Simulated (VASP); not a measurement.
# MgZnO2 (P3m1) in VASP: reference runs, part 2 of 2

VASP 6.6.1. The steps go on from the part before.

## (8) Equation of state, PBE, 12.82 Å³/atom (volume scaled by 1.04)

Input file INCAR:

```
PREC = Accurate ; ENCUT = 520
EDIFF = 1E-7 ; ISMEAR = -1
SIGMA = 0.05 ; LREAL = False
LASPH = True ; NELM = 60
ALGO = Normal ; ISIF = 2
LWAVE = False ; LCHARG = False
GGA = PE ; NBANDS = 21
```

Input file KPOINTS:

```
Automatic mesh
0
Gamma
  9 9 5
```

Input file POSCAR:

```
MgZnO2
1.0
    3.3492022697      0.0000000000      0.0000000000
   -1.6746011348      2.9004942479      0.0000000000
    0.0000000000      0.0000000000      5.2776486504
Zn Mg O
1 1 2
Direct
    0.6666666667      0.3333333333      0.0031840000
    0.3333333333      0.6666666667      0.4967400000
    0.6666666667      0.3333333333      0.3893440000
    0.3333333333      0.6666666667      0.8827320000
```

The run is started by

```sh
> cat potpaw_PBE.64/Zn/POTCAR potpaw_PBE.64/Mg/POTCAR potpaw_PBE.64/O/POTCAR > POTCAR
> mpirun -np 1 vasp_std > vasp.out
```

Wall time 36 s (1 thread of Intel Xeon Platinum 8559C (Emerald Rapids), shared host); peak memory 0.21 GiB.

The run converged. Its results:

| Quantity | Value |
| --- | --- |
| Free energy | -20.6914 eV |
| Pressure | -4.8 GPa |
| Largest force | 0.047 eV/Å |
| Band gap on the k mesh | 1.61 eV, direct |

## (9) Equation of state, PBE, 13.06 Å³/atom (volume scaled by 1.06)

Input file INCAR:

```
SYSTEM = MgZnO2
ALGO = Normal ; EDIFF = 1E-7
ENCUT = 520 ; GGA = PE
ISIF = 2 ; ISMEAR = -1
LASPH = .TRUE. ; LCHARG = .FALSE.
LREAL = .FALSE. ; LWAVE = .FALSE.
NBANDS = 21 ; NELM = 100
PREC = Accurate ; SIGMA = 0.05
```

Input file KPOINTS:

```
k-points
0
G
  9 9 5
  0 0 0
```

Input file POSCAR:

```
MgZnO2
1.0
    3.3705353434      0.0000000000      0.0000000000
   -1.6852676716      2.9189692317      0.0000000000
    0.0000000000      0.0000000000      5.3112651533
Zn Mg O
1 1 2
Direct
    0.6666666667      0.3333333333      0.0031840000
    0.3333333333      0.6666666667      0.4967400000
    0.6666666667      0.3333333333      0.3893440000
    0.3333333333      0.6666666667      0.8827320000
```

Potentials or basis: VASP PAW PBE potentials, release 64 (Zn, Mg, O).

The run is started by

```sh
> cat potpaw_PBE.64/Zn/POTCAR potpaw_PBE.64/Mg/POTCAR potpaw_PBE.64/O/POTCAR > POTCAR
> mpirun -np 1 vasp_std > vasp.out
```

OUTCAR:

```text
SYSTEM = MgZnO2
   EDIFF = 1E-7
   ENCUT = 520
   GGA = PE
   ISIF = 2
   ISMEAR = -1
   LASPH = .TRUE.
   LREAL = .FALSE.
   NELM = 100
   PREC = Accurate

 Found     50 irreducible k-points:

 Following reciprocal coordinates:
            Coordinates               Weight
  0.000000  0.000000  0.000000      1.000000
  0.111111 -0.000000  0.000000      6.000000
  0.222222  0.000000  0.000000      6.000000
  0.333333 -0.000000  0.000000      6.000000
  0.444444  0.000000  0.000000      6.000000
  0.111111  0.111111  0.000000      6.000000
   k-points           NKPTS =     50   k-points in BZ     NKDIM =     50   number of bands    NBANDS=     21
   number of dos      NEDOS =    301   number of ions     NIONS =      4
   total plane-waves  NPLWV =  31360
   dimension x,y,z NGX =    28 NGY =   28 NGZ =   40
   dimension x,y,z NGXF=    56 NGYF=   56 NGZF=   80
   ions per type =               1   1   2
   NGX,Y,Z   is equivalent  to a cutoff of  13.81, 13.81, 12.52 a.u.
   NGXF,Y,Z  is equivalent  to a cutoff of  27.62, 27.62, 25.04 a.u.
 SYSTEM =  MgZnO2
   PREC   = accura    normal or accurate (medium, high low for compatibility)
   ISTART =      0    job   : 0-new  1-cont  2-samecut
[... 57 lines left out ...]

 val. band max:        0.6036864540   @ k =   0.0000   0.0000   0.0000
 cond. band min:       2.1701816546   @ k =   0.0000   0.0000   0.0000
 fundamental gap:      1.5664952006
 Fermi energy:         1.4444799078

 k-point     1 :       0.0000    0.0000    0.0000
  band No.  band energies     occupation
      1     -16.1873      2.00000
      2     -15.5111      2.00000
      3      -4.2732      2.00000
      4      -4.2732      2.00000
      5      -3.9113      2.00000
      6      -3.4636      2.00000
[... 133 lines left out ...]
     20      14.6556      0.00000
     21      15.2139      0.00000

 [... further k-points ...]

------------------------ aborting loop because EDIFF is reached ----------------------------------------

  FORCE on cell =-STRESS in cart. coord.  units (eV):
  Direction    XX          YY          ZZ          XY          YZ          ZX
  --------------------------------------------------------------------------------------
  -------------------------------------------------------------------------------------
  Total       -2.2199478     -2.2199478     -2.0929397     -0.0000000      0.0000000      0.0000000
  in kB      -68.0654875    -68.0654875    -64.1713098     -0.0000000      0.0000000      0.0000000
  external PRESSURE =     -66.7674283 kB  Pullay stress =       0.0000000 kB

 VOLUME and BASIS-vectors are now :
 -----------------------------------------------------------------------------
  energy-cutoff  :      520.00
  volume of cell :       52.25
      direct lattice vectors                 reciprocal lattice vectors
     3.370535343  0.000000000  0.000000000     0.296688774  0.171293344  0.000000000
    -1.685267672  2.918969232  0.000000000     0.000000000  0.342586687  0.000000000
     0.000000000  0.000000000  5.311265153     0.000000000  0.000000000  0.188279058

 POSITION                                       TOTAL-FORCE (eV/Angst)
 -----------------------------------------------------------------------------------
      1.68527      0.97299      0.01691         0.000000      0.000000      0.052036
     -0.00000      1.94598      2.63832         0.000000     -0.000000      0.009425
      1.68527      0.97299      2.06791         0.000000     -0.000000     -0.023654
     -0.00000      1.94598      4.68842        -0.000000     -0.000000     -0.037807
 -----------------------------------------------------------------------------------
    total drift:                                0.000000     -0.000001      0.000528

  FREE ENERGIE OF THE ION-ELECTRON SYSTEM (eV)
  ---------------------------------------------------
  free  energy   TOTEN  =       -20.6567125125 eV

  energy  without entropy=      -20.6567125084  energy(sigma->0) =      -20.65671251
```

OSZICAR:

```text
N       E                     dE             d eps       ncg     rms          rms(c)
DAV:   1     0.196191480264E+03    0.19619E+03   -0.12866E+04  2100   0.144E+03
DAV:   2    -0.361706596292E+01   -0.19981E+03   -0.18552E+03  2240   0.341E+02
DAV:   3    -0.242246507308E+02   -0.20608E+02   -0.20399E+02  2476   0.111E+02
DAV:   4    -0.245387768775E+02   -0.31413E+00   -0.31389E+00  2300   0.143E+01
DAV:   5    -0.245407728602E+02   -0.19960E-02   -0.19959E-02  2403   0.122E+00    0.123E+01
DAV:   6    -0.205649189010E+02    0.39759E+01   -0.10030E+01  2952   0.662E+01    0.625E+00
DAV:   7    -0.206855891044E+02   -0.12067E+00   -0.23392E+00  2125   0.143E+01    0.384E+00
DAV:   8    -0.206936229459E+02   -0.80338E-02   -0.53456E-01  2763   0.695E+00    0.134E+00
DAV:   9    -0.206554493991E+02    0.38174E-01   -0.10315E-01  2790   0.556E+00    0.344E-01
DAV:  10    -0.206560718067E+02   -0.62241E-03   -0.24304E-02  2140   0.113E+00    0.954E-02
DAV:  11    -0.206565689060E+02   -0.49710E-03   -0.66272E-04  2315   0.266E-01    0.450E-02
DAV:  12    -0.206567078562E+02   -0.13895E-03   -0.15992E-04  2180   0.153E-01    0.228E-02
DAV:  13    -0.206567103728E+02   -0.25167E-05   -0.52867E-05  2440   0.139E-01    0.108E-02
DAV:  14    -0.206567123373E+02   -0.19645E-05   -0.10099E-05  2130   0.344E-02    0.174E-03
DAV:  15    -0.206567125842E+02   -0.24690E-06   -0.10183E-06  2375   0.829E-03    0.993E-04
DAV:  16    -0.206567125125E+02    0.71651E-07   -0.12970E-07  1786   0.661E-03
   1 F= -.20656713E+02 E0= -.20656713E+02  d E =-.415345E-08
```

It took 35 s on 1 thread of Intel Xeon Platinum 8559C (Emerald Rapids), shared host; peak memory 0.21 GiB.

Results:

| Property | Result |
| --- | --- |
| Free energy | -20.6567 eV |
| Pressure | -6.7 GPa |
| Largest force | 0.052 eV/Å |
| Band gap on the k mesh | 1.57 eV, direct |

## (10) Equation of state, PBE

This step only gathers the single runs of the series.

What came out:

```yaml
Equilibrium_volume: 12.29 Å³/atom
Bulk_modulus_at_fixed_shape_and_positions: 123 GPa
Pressure_derivative_of_the_bulk_modulus: 4.3
```

Energy against volume, from the lowest point:
| volume (Å³/atom) | energy (meV/atom) |
| --- | --- |
| 11.585 | 17.30 |
| 11.831 | 7.05 |
| 12.078 | 1.46 |
| 12.324 | 0.00 |
| 12.571 | 2.29 |
| 12.817 | 7.95 |
| 13.064 | 16.62 |

Caveat: the cell was scaled at fixed shape and fractional positions, which overstates the stiffness of a crystal with free parameters, most of all of layers and chains.

## (11) Summary

```tsv
task	cell	gap on the mesh (eV)	pressure (GPa)	largest force (eV/Å)
single point	as given	1.71	-0.5	0.07
single point	atoms moved at random, drawn with an rms of 0.05 Å	1.64	0.1	0.71
equation of state	as given	-	-	-
```

Alike in all rows: level PBE; potentials or basis VASP PAW PBE potentials, release 64 (Zn, Mg, O); no spin polarisation; k mesh 9 × 9 × 5; cutoff (eV) 520; smearing fermi-dirac 0.05 eV.

Caveats: the cell was scaled at fixed shape and fractional positions, which overstates the stiffness of a crystal with free parameters, most of all of layers and chains (some runs).

Absolute energies hang on the potentials; compare differences alone.
